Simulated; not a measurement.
**Which way does TlBr + AgI ⇌ TlI + AgBr run?**

Plane-wave DFT with scalar-relativistic PAW potentials, cutoff 420 eV, Γ-centred meshes chosen by cell and gap, Gaussian smearing with energies taken to zero width. Every cell was relaxed (cell and atoms) in a run of its own, within the symmetry of its start. Functional: PBE+D3(BJ).

Total energies hold large constants for each element; a whole number of eV per atom of each element is taken off below, which cancels in a balanced reaction.

| compound | lowest structure computed | structures tried | V (Å³/atom) | gap on mesh (eV) | E (eV per formula unit, common shift removed) |
| --- | --- | --- | --- | --- | --- |
| TlBr | Fm-3m | 3 | 38.92 | 2.31 | -2.5802 |
| AgI | P4/nmm | 3 | 30.09 | 1.25 | -0.6545 |
| TlI | Cmcm | 3 | 38.67 | 2.22 | -1.9436 |
| AgBr | Fm-3m | 1 | 23.54 | 0.67 | -1.0803 |

Q: Work out the reaction energy at 0 K.

A: ΔE = E(TlI) + E(AgBr) − E(TlBr) − E(AgI) = 0.211 eV, or 20 kJ per mole of reaction (53 meV/atom). The left side is lower: Tl takes Br and Ag takes I. Pauling's electronegativities (Tl 1.62, Ag 1.93; Br 2.96, I 2.66) would pair Tl with Br, the most ionic bond; the result follows that. All four are computed as solids; where they are solids at ordinary conditions entropy changes little. A lower structure that wasn't tried would shift the value, and mixed crystals may lie lower than either side. This functional puts TlBr lowest in Fm-3m, which isn't its usual phase at room temperature. This functional puts AgI lowest in P4/nmm, which isn't its usual phase at room temperature.

Spin-orbit coupling is left out, which matters for the bands of heavy elements. An atom lies near a switch of its D3 coefficient C6 between reference coordination numbers, so the dispersion energy changes steeply there and can make or shift the minimum. For Tl, Pb and Bi spin-orbit coupling shifts energies too.

Timing: 4 timed runs behind this (PBE+D3(BJ) cell relaxation; inputs of 2 to 4 atoms) needed 6.3 to 74 s of wall time each, on one thread of various Arm Neoverse and Intel Xeon processors. Launch command: `dft run input.yaml --threads 1 --pin off --max-ram 2560MiB --backend cpu --events-out ev --progress --plain --runs-dir out`. The hosts were shared with other jobs. The program was a development build.
